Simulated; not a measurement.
The calculation used DFT PBE, scalar-relativistic, plane waves, PAW.

Settings: cutoff 420 eV, Γ-centred mesh 6×6×8 on the computed 4-atom cell, Gaussian smearing of 0.02 eV; no spin polarisation.

Structure with the computed forces (eV/Å) in the last three columns:

```xyz
4
Lattice="4.7439 0.1570 0.0000 0.1570 4.7260 0.0000 0.0000 0.0000 3.6942" Properties=species:S:1:pos:R:3:forces:R:3 pbc="T T T" pressure_GPa=3.10
Ba    0.0785    2.3630    0.9749    0.0000    0.0000    0.5620
Ba    2.3720    0.0785    2.7328    0.0000    0.0000   -0.6460
O     2.4504    2.4415   -0.0097    0.0000    0.0000    0.0680
O     0.0000    0.0000   -0.0039    0.0000    0.0000    0.0160
```

Stress tensor (GPa, compression positive):

```
 1.65 -4.56  0.00
-4.56  2.05  0.00
 0.00  0.00  5.61
```

This form isn't the usual stable structure of the compound.

The PBE single point behind this (4 atoms in its input) took 24 s (wall time) on one thread (processor not recorded). The program was a development build.
